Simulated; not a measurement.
SrCd2As2 (P-3m1) from a database structure, relaxed with r2SCAN. It is trigonal, P-3m1 (No. 164); conventional cell a = 4.478 Å, c = 7.448 Å, 25.87 Å³ an atom. Sr is surrounded by 6 As at 3.19 Å; Cd is surrounded by 4 As at 2.73–2.84 Å; As is surrounded by 4 Cd at 2.73–2.84 Å and 3 Sr at 3.19 Å.

The axes x, y and z are those of this cell:
```yaml
crystal:
  lattice:
    - [4.47783, 0.00000, 0.00000]
    - [-2.23891, 3.87791, 0.00000]
    - [0.00000, 0.00000, 7.44829]
  atoms:
    - { symbol: Sr, position: [0.00000, 0.00000, 0.00000] }
    - { symbol: Cd, position: [0.33333, 0.66667, 0.63193] }
    - { symbol: Cd, position: [0.66667, 0.33333, 0.36807] }
    - { symbol: As, position: [0.66667, 0.33333, 0.74882] }
    - { symbol: As, position: [0.33333, 0.66667, 0.25118] }
```

Unstrained: With r2SCAN the gap is 0.673 eV and direct, at Γ. With HSE06 the gap is 0.871 eV and direct, at Γ. Meshes: r2SCAN 6×6×4, HSE06 6×6×2. Strains are changes of length per length. After each strain the atoms were relaxed again with r2SCAN within the symmetry that the strain leaves, so tilts or polar shifts that break it weren't tested; points keep the names that they have in the unstrained zone. The values are computed, spin-unpolarised, and not measurements.

**Question.** Estimate what biaxial +3.95 % in x and y, z held does to the gap.

**Answer.** r2SCAN: the gap goes from 0.673 to 0.328 eV (-0.345 eV); with r2SCAN the top three valence levels at Γ, grouped 2+1 from the top over 123 meV, become 1+2 over 93 meV. HSE06: the gap goes from 0.871 to 0.498 eV (-0.373 eV). The r2SCAN energy rises by 31.2 meV an atom.

**Question.** Apply isotropic +2.69 % on every length. How far does the gap move, against the unstrained cell?

**Answer.** r2SCAN: the gap goes from 0.673 to 0.416 eV (-0.257 eV); with r2SCAN the top three valence levels at Γ, grouped 2+1 from the top over 123 meV, become 2+1 over 49 meV. HSE06: the gap goes from 0.871 to 0.581 eV (-0.290 eV). The r2SCAN energy rises by 25.6 meV an atom.

**Question.** Apply epitaxial -5.21 % in the xy plane, free normal strain +3.63 %. How far does the gap move, against the unstrained cell?

**Answer.** r2SCAN: the gap goes from 0.673 to 0.514 eV (-0.159 eV). HSE06: the gap goes from 0.871 to 0.737 eV (-0.134 eV). The r2SCAN energy rises by 59.6 meV an atom.

The runs are scalar-relativistic, without spin-orbit coupling.

The meshes of the hybrids are coarse, so their gaps aren't converged to the digits shown.

The splittings at Γ are without spin-orbit coupling, which exceeds them in such compounds, regroups them and changes the shifts of the gap.

Wall time of the runs with 5 atoms in the input: r2SCAN single point (4 runs), 6.3 to 6.9 s each; HSE06 single point (4 runs), 76 s to 1.8 min each. They ran on 4 threads of Arm Neoverse V1. Launch command: `dft run input.yaml --threads 4 --pin off --max-ram 4608MiB --backend cpu --events-out ev --progress --plain --runs-dir out`. This isn't a like-for-like benchmark. The hosts were shared, so the times are rough. The program was a development build.
